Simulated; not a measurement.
The system is LaTe.

```xyz
2
Lattice="0.0000 3.2180 3.2180 3.2180 0.0000 3.2180 3.2180 3.2180 0.0000" Properties=species:S:1:pos:R:3 pbc="T T T"
La    0.0000    0.0000    0.0000
Te    3.2180    3.2180    3.2180
```

Base run:

```yaml
Program: an electronic-structure code
Functional: RPBE
Potentials_or_basis: built-in PAW
Cutoff: "420 eV (not typed: the program's choice for these potentials)"
k_mesh: 7 × 7 × 7
Occupations: gaussian, width 0.02 eV
Spin: no spin polarisation
```

Its results: band gap on the k mesh none (metal or under the smearing width); pressure 2.9 GPa.

The run is repeated on the same cell with these changes: functional from RPBE to PBE; occupations from gaussian, width 0.02 eV to gaussian, width 0.05 eV. What comes out?

Band gap on the k mesh none (metal or under the smearing width); pressure 1.4 GPa.

Caveats: the PAW data sets come from PBE, with cores solved anew for the run's functional, which leaves a small shift of forces and pressure (some runs).

Wall-clock times with 2 atoms in the input: PBE single point, 0.98 s; RPBE single point, 1.1 s. They ran on 2 threads of Arm Neoverse V1. Each time covers all that its run computed. The hosts were shared with other jobs. The program was a development build.
